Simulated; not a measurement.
Input of a run:

input.yaml

```yaml
crystal:
  lattice:
    - [0.0, 2.731, 2.731]
    - [2.731, 0.0, 2.731]
    - [2.731, 2.731, 0.0]
  atoms:
    - { symbol: Ca, position: [0.0, 0.0, 0.0] }
    - { symbol: F, position: [0.75, 0.75, 0.75] }
    - { symbol: F, position: [0.25, 0.25, 0.25] }
hamiltonian:
  xc: pbe
  pseudopotentials: { kind: nc, source: spms }
kpoints:
  mp_grid: { grid: [8, 8, 8] }
scf:
  occupations: { method: fermi_dirac, width: 0.05 }
output:
  forces: true
  stress: true
  eigenvalues: true
```

Potentials or basis: SPMS NC.

The run is started by

```console
$ dft run input.yaml --threads 2 --pin off --max-ram 5632MiB --backend cpu --events-out ev --progress --plain --runs-dir out
```

Task: What does it give for the pressure?

Result: 2.0 GPa.

Task: Estimate the band gap on the k mesh.

Result: 7.34 eV, indirect (least direct gap 7.59 eV).

A k mesh can miss the band edges. A hybrid or GW would open this gap; PBE tends to underestimate it.

The PBE single point behind this (3 atoms in its input) took 0.72 s of wall time on 2 threads of AMD EPYC 9R45 (Zen 5), with a peak memory of 0.4 GiB. The host was shared with other jobs. The program was a development build.
